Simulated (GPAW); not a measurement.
Crystal: Mo.

```xyz
1
Lattice="-1.5838 1.5838 1.5838 1.5838 -1.5838 1.5838 1.5838 1.5838 -1.5838" Properties=species:S:1:pos:R:3 pbc="T T T"
Mo    0.0000    0.0000    0.0000
```

```yaml
Program: GPAW 26.7.0
Task: relaxation of cell and atoms
Functional: revPBE
Dispersion: D4
Potentials_or_basis: the program's PAW data sets (release 1.2.1) made for this functional
Cutoff: 600 eV
Basis: pw
k_mesh: 12 × 12 × 12
Occupations: fermi-dirac, width 0.05 eV
Spin: no spin polarisation
```

At the start: pressure -8.8 GPa; volume 15.89 Å³/atom.

Question: How do energy, volume and symmetry change on relaxing?

Answer: Over 3 steps the energy falls by 15.3 meV/atom and the volume is 15.35 Å³/atom (-3.4 %); space group Im-3m (No. 229, to 0.05 Å).

Step by step:
```tsv
step	energy change (eV)	largest force (eV/Å)	pressure (GPa)	volume (Å³)
1	0.0000	0.0000	-8.83	15.89
2	-0.0151	0.0000	0.78	15.31
3	-0.0153	0.0000	-0.03	15.35
```

Final structure:
```xyz
1
Lattice="-1.5656 1.5656 1.5656 1.5656 -1.5656 1.5656 1.5656 1.5656 -1.5656" Properties=species:S:1:pos:R:3 pbc="T T T"
Mo    0.0000    0.0000    0.0000
```

Caveat: the real-space grid changes only in steps as the cell moves; pairwise dispersion overbinds metals, which lowers pressure and volume.

The revPBE+D4 cell relaxation behind this took 23 s of wall time on one thread of Arm Neoverse V2. The host was shared with other jobs.
